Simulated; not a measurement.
The system is TiAu.

```
Au Ti
1.0
     3.32226    0.00000    0.00000
     0.00000    3.32226    0.00000
     0.00000    0.00000    6.10292
Au Ti
2 2
Direct
  0.50000 0.00000 0.63966
  0.00000 0.50000 0.36034
  0.50000 0.00000 0.13550
  0.00000 0.50000 0.86450
```

Measurements of this composition are mostly on another form, of space group No. 51.

Base run:

```yaml
Program: an electronic-structure code
Functional: PBEsol
Potentials_or_basis: built-in PAW
Cutoff: 420 eV
Density_cutoff: 1680 eV
k_mesh: 8 × 8 × 5
Occupations: fermi-dirac, width 0.05 eV
Spin: spin-orbit coupling, no magnetisation
```

Its results: band gap on the k mesh none (metal or under the smearing width); pressure -4.6 GPa; largest force 0.084 eV/Å.

Task: The run is repeated on the same cell with these changes: spin from spin-orbit coupling, no magnetisation to no spin polarisation; potential files from those of the base run to others of the same set. What comes out?

Result: Band gap on the k mesh none (metal or under the smearing width); pressure -3.7 GPa; largest force 0.020 eV/Å.

Caveats: the PAW data sets come from PBE, with cores solved anew for the run's functional, which leaves a small shift of forces and pressure.

Not every run made on this cell is shown here.

Wall time of the runs with 4 atoms in the input: PBEsol band structure, 10 s; PBEsol band structure with spin-orbit coupling, 99 s. They ran on 2 threads of Arm Neoverse V2. Each time covers all that its run computed. The hosts were shared with other jobs. The program was a development build.
